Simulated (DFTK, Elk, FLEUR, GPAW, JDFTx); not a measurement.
**Equation of state of W under PBEsol**

```cif
data_structure
_symmetry_space_group_name_H-M 'Im-3m'
_symmetry_Int_Tables_number 229
_cell_length_a 3.1647
_cell_length_b 3.1647
_cell_length_c 3.1647
_cell_angle_alpha 90.000
_cell_angle_beta 90.000
_cell_angle_gamma 90.000
_cell_volume 31.70
loop_
_atom_site_label
_atom_site_type_symbol
_atom_site_symmetry_multiplicity
_atom_site_Wyckoff_symbol
_atom_site_fract_x
_atom_site_fract_y
_atom_site_fract_z
_atom_site_occupancy
W1 W 2 a 0.00000 0.00000 0.00000 1
```

The cell was scaled at fixed shape and fractions and run with GPAW, PAW data sets generated for this functional, cutoff 600 eV; PBEsol, k mesh 12 × 12 × 12 on the cell of 1 atom, fermi-dirac occupations of 0.05 eV, no spin polarisation, no spin-orbit coupling. Energies are those that the program minimises, any entropy of the smearing included. For a metal such a mesh isn't converged to the digits shown.

| V (Å³/atom) | energy over the lowest row (meV/atom) |
| --- | --- |
| 14.8967 | 40.97 |
| 15.2137 | 13.14 |
| 15.5306 | 0.00 |
| 15.8476 | ? |
| 16.1646 | 12.47 |
| 16.4815 | 35.74 |
| 16.7985 | 68.96 |

**Question.** Fit the third-order Birch-Murnaghan form, give V0, B0 and B′, and predict the energy left open.

**Answer.** With y = (V0/V)^(2/3), E = E0 + (9 V0 B0/16) [(y - 1)³ B′ + (y - 1)² (6 - 4y)]. Least squares through the rows shown give V0 = 15.6831 Å³/atom, E0 = -1.49 meV, B0 = 317.8 GPa (1 eV/Å³ = 160.218 GPa) and B′ = 3.81, with a largest miss of 0.01 meV. At V = 15.8476 the form with these constants gives 0.19 meV; the run gave 0.18 meV an atom. Other set-ups at this level, from all their volumes (Å³/atom, GPa): DFTK, PseudoDojo SR PBEsol 0.4.1 standard (PBEsol): V0 15.709, B0 316.9; Elk, all-electron APW+lo, large basis: V0 15.699, B0 315.4; FLEUR, all-electron, FLAPW: V0 15.701, B0 315.5; JDFTx, PseudoDojo-SR-PBEsol-0.4.1-standard with smoothed tails: V0 15.709, B0 317. Measured volume: 15.8 Å³/atom (arxiv:2311.02034), so the fit lies -0.7 % from it. The runs are for a static lattice.

Wall time of the runs, where recorded: PBEsol equation of state in GPAW, 75 s on one thread of Arm Neoverse V1. Each time covers all that its run computed. The hosts were shared with other jobs, which can slow a run.
